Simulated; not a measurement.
Crystal: EuFe2As2.

```
Eu As Fe
1.0
     0.00000    2.77730    6.02950
     2.74915    0.00000    6.02950
     2.74915    2.77730    0.00000
Eu As Fe
1 2 2
Direct
  0.00000 0.00000 0.00000
  0.63680 0.63680 0.36320
  0.36320 0.36320 0.63680
  0.25000 0.25000 0.25000
  0.75000 0.75000 0.75000
```

```yaml
Program: an electronic-structure code
Task: relaxation of cell and atoms
Functional: PBE
Potentials_or_basis: built-in PAW
Cutoff: "420 eV (not typed: the program's choice for these potentials)"
k_mesh: 7 × 7 × 7
Occupations: fermi-dirac, width 0.05 eV
Spin: collinear spin, ferromagnetic start
Starting_moments: "[7.0, 0.0, 0.0, 3.0, 3.0] μB"
```

At the start: volume 18.41 Å³/atom.

Problem. Where does the relaxation end?

Solution. It ends after 10 steps and the volume is 17.02 Å³/atom (-7.6 %); space group I4/mmm (No. 139, to 0.05 Å); moment 6.80 μB per cell.

Step by step:
| step | energy change (eV) | largest force (eV/Å) | volume (Å³) |
| --- | --- | --- | --- |
| 1 | 0.0000 | 0.7455 | 92.07 |
| 2 | -0.1042 | 0.5600 | 87.35 |
| 3 | -0.1426 | 0.0672 | 86.74 |
| 4 | -0.1860 | 0.0883 | 86.23 |
| 5 | -0.2106 | 0.4619 | 85.70 |
| 6 | -0.2248 | 0.0014 | 85.94 |
| 7 | -0.2269 | 0.0043 | 85.04 |
| 8 | -0.2269 | 0.0071 | 85.11 |
| 9 | -0.2270 | 0.0004 | 85.09 |
| 10 | -0.2247 | 0.0007 | 85.09 |

Final structure:
```cif
data_structure
_symmetry_space_group_name_H-M 'P 1'
_symmetry_Int_Tables_number 1
_cell_length_a 6.0872
_cell_length_b 6.0871
_cell_length_c 3.9691
_cell_angle_alpha 70.973
_cell_angle_beta 70.972
_cell_angle_gamma 38.055
_cell_volume 85.09
loop_
_atom_site_label
_atom_site_type_symbol
_atom_site_fract_x
_atom_site_fract_y
_atom_site_fract_z
_atom_site_occupancy
Eu1 Eu 0.00000 0.00000 0.00000 1
As1 As 0.64062 0.64062 0.35938 1
As2 As 0.35938 0.35938 0.64062 1
Fe1 Fe 0.25000 0.25000 0.25000 1
Fe2 Fe 0.75000 0.75000 0.75000 1
```

Caveat: the plane-wave basis is chosen anew once the cell has moved, so the energies of steps on either side of that aren't comparable; without U or exact exchange the f levels are misplaced, which can close gaps and shift moments and volumes; only a ferromagnetic start was run, and an antiferromagnetic order may lie lower in energy.

The PBE cell relaxation behind this (5 atoms in its input) took 6.9 min on 2 threads of Arm Neoverse V1, with a peak memory of 0.98 GiB. Command: `dft run input.yaml --threads 2 --pin off --max-ram 5632MiB --backend cpu --events-out ev --progress --plain --runs-dir out`. The host was shared, and the program was a development build.
